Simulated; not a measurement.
**From barrier to diffusion: Zr in Ti**

Method: DFT PBE, scalar-relativistic, plane waves, PAW. (420 eV cutoff, 4×4×4 k-mesh, shifted by half a step, Gaussian smearing of 0.10 eV, no spin polarisation)

Host crystal, relaxed:

```xyz
1
Lattice="0.0000 2.0560 2.0560 2.0560 0.0000 2.0560 2.0560 2.0560 0.0000" Properties=species:S:1:pos:R:3 pbc="T T T"
Ti    0.0000    0.0000    0.0000
```

In a supercell of 16 host sites, Zr trades places with a neighbouring Ti vacancy, moving 2.56 Å. Climbing-image nudged elastic band at fixed cell; the order of the saddle wasn't checked, and the small cell leaves errors of about a tenth of an eV.

```csv
image,path (Å),E − E(0) (eV)
0,0.00,0.000
1,0.80,0.034
2,1.61,0.107
3,2.42,0.034
4,3.22,0.000
```

**Question.** What are the barriers forward and back, and what attempt frequency does the shape suggest?

**Answer.** Forward 0.11 eV, back 0.11 eV, the ends being level. For a sinusoidal profile E_b sin²(πx/l), with the Zr atom alone moving, ν = (1/l)√(E_b/2m) = 9.3×10¹¹ s⁻¹, far from the customary 10¹³ s⁻¹; a true prefactor needs the vibrations at the minimum and at the saddle.

**Question.** With ν = 10¹³ s⁻¹, how often does the exchange happen at 300, 600 and 1000 K once atom and vacancy are neighbours, taking the host as solid throughout? Does that give the diffusivity?

**Answer.** k = ν exp(−E_b/k_BT):
```
T (K) k (1/s) wait (s)
  300  1.6×10¹¹  6.4×10⁻¹²
  600  1.3×10¹²  8.0×10⁻¹³
 1000  2.9×10¹²  3.5×10⁻¹³
```

No. The atom can jump only when a vacancy is beside it, so where vacancies are thermal the activation energy of diffusion adds the vacancy's formation energy less any binding to Zr; where doping, quenching or off-stoichiometry fixes their number, it doesn't. And repeated exchanges only swap the two back and forth: Zr gets on when the vacancy moves round it by other jumps, which the correlation factor counts. An error of 0.1 eV in the barrier changes k by a factor of 48 at 300 K and 3.2 at 1000 K.

Timing: 3 timed runs behind this (inputs of 2 to 15 atoms) took 5.6 s to 10 min of wall time each, on 1 to 4 threads of Intel Xeon Platinum 8488C (Sapphire Rapids), where recorded. For example: PBE path search, 10 min on 4 threads. Launch command of the longest: `dft run input.yaml --threads 4 --pin off --max-ram 8192MiB --backend cpu --events-out ev --progress --plain --runs-dir out`. Some machines were shared, so the times are rough. The program was a development build.
